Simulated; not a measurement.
**AlAs: r2SCAN and r2SCANh**

```xyz
2
Lattice="0.0000 2.8557 2.8557 2.8557 0.0000 2.8557 2.8557 2.8557 0.0000" Properties=species:S:1:pos:R:3 pbc="T T T"
Al    0.0000    0.0000    0.0000
As    1.4279    1.4279    1.4279
```

First run. Method: r2SCAN, PAW datasets, plane waves to 500 eV, 8×8×8 Γ-centred mesh, fermi-dirac occupations of width 0.100 eV. Spin: none.

Second run. Computed with plane-wave PAW DFT: r2SCANh, 500 eV cutoff, 8×8×8 Γ-centred mesh, fermi-dirac occupations of width 0.100 eV. Spin: none. Both are single points on the same atoms.

Question: How do the results differ?

Answer: The two runs give:

| quantity | r2SCAN | r2SCANh |
| --- | --- | --- |
| gap on the mesh (eV) | 1.84 | 2.29 |
| pressure (GPa) | -1.3 | -1.7 |
| formation energy (eV/atom) | -0.622 | -0.648 |
| Bader charge of Al (e) | +2.07 | +2.08 |
| Bader charge of As (e) | -2.07 | -2.08 |

The gap opens by 0.45 eV, as exact exchange removes part of the self-interaction that lifts the filled states.

Origin of the cell: a database entry at a slightly scaled volume.

Caveats: second run, hybrid pressures are less sure with W, Ta, Re, Os or Al on these datasets; second run, the SCF threshold is loose for a stress; second run, the exchange threshold is loose for a stress; the cell is not relaxed; formation energies are at zero smearing against the elements' usual phases under the same functional, gases as free molecules; pressure is positive in compression.

Time and hardware: of two timed runs behind this (inputs of 2 atoms), the shorter needed 29 s of wall time and the longer 64 s, on 1 to 2 threads of Intel Xeon Platinum 8375C (Ice Lake), where recorded. Launch command of the longer: `dft run input.yaml --threads 2 --pin off --max-ram 5632MiB --backend cpu --events-out ev --progress --plain --runs-dir out`. Some hosts were shared with other jobs. The program was a development build.
